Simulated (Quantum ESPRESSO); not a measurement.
Crystal: HgS.

```
Hg S
1.0
     0.00000    2.92585    2.92585
     2.92585    0.00000    2.92585
     2.92585    2.92585    0.00000
Hg S
1 1
Direct
  0.00000 0.00000 0.00000
  0.75000 0.75000 0.75000
```

Measurements of this composition are mostly on another form, of space group No. 152.

- Program: Quantum ESPRESSO 7.5
- Task: phonons
- Functional: PBEsol
- Potentials or basis: PseudoDojo 0.4.1 SR PBEsol standard
- Cutoff: 898 eV
- Density cutoff: 3592 eV
- k mesh: 8 × 8 × 8
- Occupations: cold, width 0.2 eV
- Spin: no spin polarisation
- Mixing beta: 0.5
- Most SCF iterations: 120
- SCF threshold: 4e-10 Ry

The cell and the atoms were relaxed first, to 25.32 Å³/atom (a = 4.152 Å, b = 4.152 Å, c = 4.152 Å, α = 60.00°, β = 60.00°, γ = 60.00°), and the response was taken there.

**Question.** What is the highest optical frequency at the zone centre?

**Answer.** 170 cm⁻¹, a mode of symmetry T2 (IR and Raman).

Optical modes at Γ, degenerate ones joined:
```csv
cm⁻¹,components,symmetry,active in
170,3,T2,IR and Raman
```

Cost: the PBEsol phonon run behind this needed 6.9 min on one thread of AMD EPYC 9R14 (Zen 4). The host was shared, so the time is rough.
